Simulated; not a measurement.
# CaPd2Ge2 (I4/mmm): equation of state

An exercise on one series of results from a longer session: the logs are not shown, and one member is left open.

Computed with an electronic-structure code (DFT r²SCAN, scalar-relativistic, plane waves, PAW, unless a step's input says otherwise).

## The system as given

The structure is tetragonal, space group I4/mmm (No. 139). The conventional cell has a = 4.294 Å, b = 4.294 Å, c = 10.166 Å, α = 90.00°, β = 90.00°, γ = 90.00°. Ca (site symmetry 4/mmm) has 8 Ge at 3.28 Å and 8 Pd at 3.33 Å as nearest neighbours. Around Ge (site symmetry 4mm) lie 4 Pd at 2.50 Å and 1 Ge at 2.51 Å. Pd (site symmetry -4m2) has 4 Ge at 2.50 Å as nearest neighbours.

Coordinates:

```
Ca Ge Pd
1.0
    -2.14676    2.14676    5.08285
     2.14676   -2.14676    5.08285
     2.14676    2.14676   -5.08285
Ca Ge Pd
1 2 2
Direct
  0.00000 0.00000 0.00000
  0.37663 0.37663 0.00000
  0.62337 0.62337 0.00000
  0.75000 0.25000 0.50000
  0.25000 0.75000 0.50000
```

This cell comes from an earlier session at r²SCAN: 18.740 Å³/atom at 0.00 GPa, on a 14×14×14 mesh.

Volume factors to run: 0.980, 1.020, 0.960, 1.040.

The first run:

Input file input.yaml:

```yaml
crystal:
  lattice:
    - [-2.1323512866, 2.1323512866, 5.0487330472]
    - [2.1323512866, -2.1323512866, 5.0487330472]
    - [2.1323512866, 2.1323512866, -5.0487330472]
  atoms:
    - { symbol: Ca, position: [0.0, 0.0, 0.0] }
    - { symbol: Ge, position: [0.3766309531, 0.3766309531, 0.0] }
    - { symbol: Ge, position: [0.6233690469, 0.6233690469, 0.0] }
    - { symbol: Pd, position: [0.75, 0.25, 0.5] }
    - { symbol: Pd, position: [0.25, 0.75, 0.5] }
basis:
  ecutwfc: 500
  ecutrho_ratio: 4
kpoints:
  mp_grid: { grid: [14, 14, 14] }
hamiltonian:
  xc: r2scan
scf:
  occupations: { method: gaussian, width: 0.05 }
output:
  forces: true
  stress: true
  eigenvalues: true
relax:
  f_tol: 0.01
  max_steps: 40
  cell: { stress_tol: 0.1, fix: [volume] }
```

Command:

```
> dft run input.yaml --threads 2 --pin off --max-ram 5120MiB --backend cpu --events-out ev --progress --plain --runs-dir out
```

Among the steps run: At 0.980 of the relaxed volume; At 1.020 of the relaxed volume; Volume × 0.960; Scaling the volume by 1.040.

One table of the session follows, with a row left open; its other results are not shown here.

It belongs to the step «Energy and pressure against volume». 

| volume (Å³/atom) | energy (meV/atom) | pressure (GPa) |
| --- | --- | --- |
| 17.990 | 9.81 | 4.36 |
| 18.365 | ? | ? |
| 18.740 | 0.00 | 0.00 |
| 19.115 | 2.18 | -1.82 |
| 19.489 | 8.36 | -3.43 |

**Question.** Estimate the row for volume (Å³/atom) = 18.365.

Worked estimate for «energy (meV/atom)». A straight line through the neighbours (17.990, 9.81) and (18.740, 0.00) gives 9.81 + (0.00 − 9.81) × (18.365 − 17.990) / (18.740 − 17.990) = 4.91; a parabola fitted to 3 rows on both sides gives 2.54.

As computed: energy (meV/atom): 2.35; pressure (GPa): 2.05. In «energy (meV/atom)» the line misses by +2.56 and the parabola by +0.19.

Wall times with 5 atoms in the input, where recorded: r2SCAN fixed-volume relaxation (4 runs), 3.4 to 3.6 min each; r2SCAN single point, 4.1 min. They ran on 2 threads of Arm Neoverse V2. The times give a sense of scale, and aren't a controlled comparison. The hosts were shared, and the program was a development build.
